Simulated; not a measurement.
In3SbTe2:

```xyz
6
Lattice="4.4281 0.0000 0.0000 -2.2140 3.8348 0.0000 0.0000 0.0000 10.7564" Properties=species:S:1:pos:R:3 pbc="T T T"
Te    2.2140    1.2783    3.5315
Te    0.0000    2.5566    7.2250
Sb    0.0000    0.0000    0.0000
In    2.2140    1.2783    9.0685
In    0.0000    2.5566    1.6880
In    0.0000    0.0000    5.3782
```

The cell comes from a database or a generator and needn't be the stable form of this composition.

Base run:

- Program: an electronic-structure code
- Functional: r2SCAN
- Potentials or basis: all-electron LAPW, scalar-relativistic
- Cutoff: 188 eV (chosen from the basis error)
- Basis error allowed: 0.002 eV/atom
- k mesh: 7 × 7 × 3
- Occupations: fermi-dirac, width 0.05 eV
- Spin: no spin polarisation

Its results: pressure -1.6 GPa; largest force 0.215 eV/Å.

After a change of settings the same cell gave: pressure -4.1 GPa; largest force 0.147 eV/Å. Which change was it?
A. functional from r2SCAN to LDA
B. functional from r2SCAN to PBE
C. functional from r2SCAN to PBEsol

A.

Timing: 4 timed runs behind this (inputs of 6 atoms) took 9.8 to 12 s of wall time each, on 4 threads of Intel Xeon 6975P-C (Granite Rapids). Of these: PBEsol band structure, 9.8 s; r2SCAN band structure, 12 s. This isn't a like-for-like benchmark. The hosts were shared with other jobs. The program was a development build.
